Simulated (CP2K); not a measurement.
# Ti2Pd under changes of volume

One of the cells (15.999 Å³/atom); the others are scaled copies at fixed shape and fractional positions:

```xyz
3
Lattice="5.4813 0.0000 0.0000 3.7394 4.0077 0.0000 -4.6103 -2.0039 2.1850" Properties=species:S:1:pos:R:3 pbc="T T T"
Pd    0.0000    0.0000    0.0000
Ti    6.0857    2.6451    0.0000
Ti    3.1350    1.3626    0.0000
```

| Property | Result |
| --- | --- |
| Program | CP2K 2026.2 |
| Functional | PBE |
| Potentials or basis | POTENTIAL_UZH Pd GTH-PBE-q18, Ti GTH-PBE-q12; TZVP-MOLOPT-PBE-GTH basis |
| Density cutoff | 6803 eV |
| k mesh | 12 × 12 × 12 |
| Occupations | fermi-dirac, width 0.05 eV |
| Spin | no spin polarisation |

```csv
volume (Å³/atom),energy over the lowest point (meV/atom),pressure (GPa),largest force (eV/Å)
15.039,53.66,14.2,1.005
15.359,?,?,?
15.679,12.93,6.5,0.838
15.999,3.35,3.2,0.767
16.319,0.00,0.2,0.703
16.639,2.27,-2.4,0.645
16.959,9.60,-4.8,0.592
```

Task: What does the run at 15.359 Å³/atom give?

Result: Energy over the lowest point 29.45 meV/atom; pressure 10.2 GPa; largest force 0.917 eV/Å.

Worked out: A Birch-Murnaghan fit of order 3 (a polynomial in V^(-2/3)) to the other rows has its minimum at 16.34 Å³/atom with B0 = V·E''(V) = 142 GPa and B' = 4.3 at fixed shape and positions, which overstates the stiffness. It gives 29.44 meV/atom at 15.359 Å³/atom, against the run's 29.45, and -dE/dV = 10.1 GPa, against 10.2.

Energies are extrapolated to zero smearing.

Caveats: the basis of atomic orbitals isn't converged, which shifts pressures, moduli and gaps; forces of over 1 eV/Å show positions far from the minimum, so gaps and moduli don't describe the material at rest (some runs).

Run times: 7 timed runs behind this (PBE single point; inputs of 3 atoms) took 8.3 to 13 min of wall time each (median 8.8 min), on one thread of Arm Neoverse N1. Launch command: `OMP_NUM_THREADS=1 cp2k.psmp -i ti2pd_eos.inp -o ti2pd_eos.out`. The hosts were shared with other jobs, which can slow a run.
